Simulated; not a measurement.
A first try at relaxations under a series of pressures of Hg4Pt, space group Im-3m, using the Python package of the program (0.2.0).

The script, `compress_hg4pt.py`:
```python
import dft
from ase import Atoms
import numpy as np

def edges_and_angles(cell):
    cell = np.asarray(cell)
    a, b, c = np.linalg.norm(cell, axis=1)
    cosines = cell[1] @ cell[2] / (b * c), cell[0] @ cell[2] / (a * c), cell[0] @ cell[1] / (a * b)
    return (a, b, c, *np.degrees(np.arccos(cosines)))


def main() -> None:
    atoms = Atoms(
        ["Hg", "Hg", "Hg", "Hg", "Pt"],
        scaled_positions=[
            (0.5, 0.5, 0.5),
            (0.5, 0.0, 0.0),
            (0.0, 0.0, 0.5),
            (0.0, 0.5, 0.0),
            (0.0, 0.0, 0.0),
        ],
        cell=[
            (-3.10005, 3.10005, 3.10005),
            (3.10005, -3.10005, 3.10005),
            (3.10005, 3.10005, -3.10005),
        ],
        pbc=[True, False, False],
    )
    crystal = dft.Crystal.from_ase(atoms)

    base = (
        crystal.calculation()
        .basis(17 * dft.Ha)
        .occupations(dft.OccupationsMethod.COLD, width=0.1)
        .functional(dft.Functional.PBESOL)
        .kpoints(5, 5, 5)
    )

    rows = []
    for pressure in [0, 5, 10, 20]:
        outcome = base.relax(cell=True, pressure=pressure, force_tolerance=0.005, max_steps=30).run(threads=1, backend="cpu")
        cell = outcome.lattice.cell_ang
        n_atoms = len(outcome.lattice.sites)
        volume = abs(np.linalg.det(cell)) / n_atoms
        enthalpy = outcome.report["free_energy_ev"] / n_atoms + pressure * volume / 160.21766
        rows.append((pressure, volume, enthalpy, *edges_and_angles(cell)))
        print(f"{pressure} GPa done: {volume:.4f} A^3/atom")

    print(" P (GPa)  V (A^3/atom)  H (eV/atom)     a       b       c")
    for row in rows:
        print("{:8.1f} {:12.4f} {:14.5f} {:7.4f} {:7.4f} {:7.4f}".format(*row[:6]))
    p, v = np.array([row[0] for row in rows], float), np.array([row[1] for row in rows])
    print("mean bulk modulus between rows (GPa):", np.round(-np.diff(p) / np.diff(np.log(v)), 1))


if __name__ == "__main__":
    main()
```

```console
$ python compress_hg4pt.py
Traceback (most recent call last):
  File "compress_hg4pt.py", line 57, in <module>
    main()
    ~~~~^^
  File "compress_hg4pt.py", line 29, in main
    crystal = dft.Crystal.from_ase(atoms)
  ...
dft.errors.InputError: the structure repeats along (True, False, False), a wire, which no run serves: with all three repeating it runs with its images, in a cell whose vacuum keeps them apart (no .periodic, atoms.pbc = True or periodic_images=True)  [crystal.periodic]
```
(Library frames cut from the traceback.)

Why does it end like this?

The fault: the ASE cell isn't periodic along all axes. Mended:

```diff
--- before
+++ after
@@ -26,3 +26,3 @@
         ],
-        pbc=[True, False, False],
+        pbc=True,
     )
```

After the fix:

```console
$ python compress_hg4pt.py
0 GPa done: 24.0937 A^3/atom
5 GPa done: 22.8862 A^3/atom
10 GPa done: 21.9813 A^3/atom
20 GPa done: 20.6545 A^3/atom
 P (GPa)  V (A^3/atom)  H (eV/atom)     a       b       c
     0.0      24.0937   -13411.30291  5.3889  5.3889  5.3889
     5.0      22.8862   -13410.57108  5.2973  5.2973  5.2973
    10.0      21.9813   -13409.87168  5.2265  5.2265  5.2265
    20.0      20.6545   -13408.54378  5.1192  5.1192  5.1192
mean bulk modulus between rows (GPa): [ 97.2 123.9 160.6]
```

Total energies depend on the potentials; only differences at equal settings carry meaning. At a fixed pressure a relaxation lowers the enthalpy F + PV, while F alone can rise. For a metal this k-point mesh is coarse: on a finer one energies can move by several to tens of meV an atom and pressures by half a GPa or more, differences at one mesh by less. Spin-orbit coupling, which matters for elements this heavy, is left out. The starting cell is as deposited in a crystallographic database; the results hold for this polymorph, which needn't be the stable one. Symmetry holds the cell in this phase, whether or not it is the stable one at each pressure. The whole script took 85 s on 1 thread of Arm Neoverse V1, on a shared host, peak memory 0.5 GiB.
